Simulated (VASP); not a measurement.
A run of VASP 6.6.1 is set up as follows.

The input INCAR:

```
PREC = Accurate
ENCUT = 520
EDIFF = 1E-7
ISMEAR = 0
SIGMA = 0.1
LREAL = F
LASPH = T
NELM = 100
ALGO = Normal
ISIF = 2
LWAVE = F
LCHARG = F
GGA = PE
NBANDS = 14
```

Contents of KPOINTS:

```
regular mesh
0
Gamma
  6 6 6
```

File POSCAR:

```
ZrB
1.0
    0.0000000000      2.3250000000      2.3250000000
    2.3250000000      0.0000000000      2.3250000000
    2.3250000000      2.3250000000      0.0000000000
Zr B
1 1
Direct
    0.0000000000      0.0000000000      0.0000000000
    0.5000000000      0.5000000000      0.5000000000
```

Potentials or basis: VASP PAW PBE potentials, release 64 (Zr_sv, B).

Run with:

```sh
$ cat potpaw_PBE.64/Zr_sv/POTCAR potpaw_PBE.64/B/POTCAR > POTCAR
$ mpirun -np 1 vasp_std > vasp.out
```

Problem. Predict the pressure.

Solution. 35.1 GPa.

Problem. Predict the band gap on the k mesh.

Solution. None (metal or under the smearing width).

Caveat: the k mesh is coarse (spacing up to 0.39 Å⁻¹), so the values aren't converged; the pressure on the cell as given is tens of GPa.

Cost: the PBE single point behind this (2 atoms in its input) took 4.9 s of wall time on one MPI rank of Intel Xeon 6975P-C (Granite Rapids). The host was shared with other jobs, which can slow a run.
